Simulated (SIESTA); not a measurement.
## LaAs under changes of volume

One of the cells (26.303 Å³/atom); the others are scaled copies at fixed shape and fractional positions:

```
La As
1.0
     3.92702    0.00000    0.00000
     0.00000    3.92702    0.00000
     0.00000    0.00000    3.41116
La As
1 1
Direct
  0.00000 0.00000 0.00000
  0.50000 0.50000 0.50000
```

The cell comes from a database or a generator and needn't be the stable form of this composition.

```yaml
Program: SIESTA 5.4.2
Functional: PBE
Potentials_or_basis: PseudoDojo 0.4 standard (PBE files)
Basis: DZP (energy shift 0.002 Ry; radii capped at 9.5 bohr)
Grid_cutoff: 800 Ry
Energy_shift: 0.002 Ry
k_mesh: 7 × 7 × 8
Occupations: fermi-dirac, width 0.05 eV
Spin: no spin polarisation
```

```csv
volume (Å³/atom),energy over the lowest point (meV/atom),pressure (GPa)
24.240,?,?
24.755,56.59,7.8
25.271,34.60,6.0
26.303,7.65,2.5
26.818,1.82,1.2
27.334,0.00,-0.1
```

Problem. What does the run at 24.240 Å³/atom give?

Solution. Energy over the lowest point 85.12 meV/atom; pressure 10.1 GPa.

Worked out: A Birch-Murnaghan fit of order 3 (a polynomial in V^(-2/3)) to the other rows has its minimum at 27.30 Å³/atom with B0 = V·E''(V) = 63 GPa and B' = 4.8 at fixed shape and positions, which overstates the stiffness. It gives 85.23 meV/atom at 24.240 Å³/atom, against the run's 85.12, and -dE/dV = 10.0 GPa, against 10.1.

Energies are extrapolated to zero smearing.

Caveats: semicore shells carry a single zeta, which can move pressures by several GPa and volumes by a few percent; the basis of atomic orbitals isn't converged, which shifts pressures, moduli and gaps.

Time and hardware: 6 timed runs behind this (PBE single point; inputs of 2 atoms) took 93 s to 1.9 min of wall time each (median 1.7 min), on one thread of Arm Neoverse V1. Launch command of the longest: `siesta LaAs.fdf > LaAs.out 2>&1`. The hosts were shared, so the times are rough.
